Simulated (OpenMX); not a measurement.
The system is MoW.

```
CELL_PARAMETERS angstrom
1.57928 -2.23430 0.00000
1.57928 2.23430 0.00000
0.00000 0.00000 4.48659
ATOMIC_POSITIONS crystal
W 0.50000 0.50000 0.50000
Mo 0.00000 0.00000 0.00000
```

The cell comes from a database or a generator and needn't be the stable form of this composition.

Base run:

- Program: OpenMX 3.8.5
- Functional: PBE
- Dispersion: D3
- Potentials or basis: OpenMX 2013 PBE set, W7.0-s3p2d2f1, Mo7.0-s3p2d2, grid cutoff 400 Ry
- k mesh: 7 × 7 × 5
- Occupations: fermi-dirac, width 0.05 eV
- Spin: no spin polarisation

Its results: band gap on the k mesh none (metal or under the smearing width); pressure -4.0 GPa.

Question: The run is repeated on the same cell with these changes: dispersion from D3 to D4. What comes out?

Answer: Band gap on the k mesh none (metal or under the smearing width); pressure -2.3 GPa.

Caveats: the basis of atomic orbitals isn't converged, which shifts pressures, moduli and gaps; pairwise dispersion overbinds metals, which lowers pressure and volume.

Wall-clock times with 2 atoms in the input: PBE+D3 single point, 9.9 min; PBE+D4 single point, 10 min. They ran on one thread of Intel Xeon at 2.5 GHz (Skylake/Cascade Lake). The times give a sense of scale, and aren't a controlled comparison. The hosts were shared with other jobs, which can slow a run.
